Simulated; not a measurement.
# Compressing YP: a fit and a missing row

YP, Fm-3m, a = 5.670 Å. The structure is a COD entry; whether it is the stable form wasn't checked. The program: PBE, PAW, 420 eV, Γ-centred 14×14×14 mesh on 2 atoms, Gaussian smearing 0.10 eV; no spin polarisation. Symmetry fixes shape and atoms, so the cell is only scaled; pressure is positive in compression.

```
V (Å³/atom) P (GPa)
     20.055        ?
     20.739     9.66
     21.422     5.95
     22.106     2.75
     22.790    -0.01
     23.473    -2.40
     24.157    -4.46
     25.069    -6.78
```

Problem. Take V0 = 22.790 Å³/atom, count pressures from its P0 = -0.01 GPa, fit the third-order Birch–Murnaghan form to the other rows, and predict the missing pressure.

Solution. With the Eulerian strain f = ½[(V0/V)^(2/3) − 1] and y = (P − P0)/[3f(1 + 2f)^(5/2)], the form is the line y = B0 + 1.5 B0 (B0′ − 4) f. Rows (f, y): 0.03244, 84.9; 0.02107, 85.0; 0.01026, 85.2; -0.00975, 85.8; -0.01905, 85.8; -0.03078, 85.9. Means f = 0.0006983, y = 85.433; Σ(Δf)² = 0.003004, ΣΔfΔy = -0.05375; the slope is their ratio. y = 85.45 − 17.89 f GPa, so B0 = 85.5 GPa and B0′ = 4 + 2 × (-17.89)/(3 × 85.45) = 3.86. At V = 20.055, f = 0.04448, y = 84.65 and P = 13.97 GPa. The run gave 13.95 GPa, so the fit is 0.02 GPa too high, a small miss on the scale of the series.

Cost: 8 runs of about 0.58 core-minutes in all, on Arm Neoverse V2 (shared hosts).